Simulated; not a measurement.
Input and command of a plane-wave DFT calculation:

```yaml
crystal:
  lattice:
    - [5.5767721154, 0.0, 0.0]
    - [-2.7883860577, 6.2716036463, 0.0]
    - [0.0, 0.0, 27.2163569746]
  atoms:
    - { symbol: H, position: [0.8883292311, 0.2653150405, 0.7217324938] }
    - { symbol: H, position: [0.7796727592, 0.2618828255, 0.7049353533] }
basis:
  ecutwfc: 420
kpoints:
  mp_grid: { grid: [4, 3, 1] }
hamiltonian:
  xc: pbe
scf:
  occupations: { method: gaussian, width: 0.1 }
output:
  forces: true
  eigenvalues: true
  write_density: true
  volumetric_format: npy
efield:
  axis: 3
  dipole_correction: true
  ramp_width: 0.04
```

```bash
dft run input.yaml --threads 4 --pin off --max-ram 12288MiB --backend cpu --events-out ev --progress --plain --runs-dir out
```

Processor: Intel(R) Xeon(R) 6975P-C (Granite Rapids), 4 threads, on a host shared with other jobs.

**Question.** How long does it run, and how much memory does it take?

**Answer.** About 1.2 s on 4 threads of Intel(R) Xeon(R) 6975P-C (Granite Rapids), with other jobs on the host, peak memory 0.73 GiB. It solves 5 bands at 7 k points (the mesh reduced by the symmetry that the task leaves, which can be less than the crystal's) with about 18659 plane waves, in 6 SCF iterations.
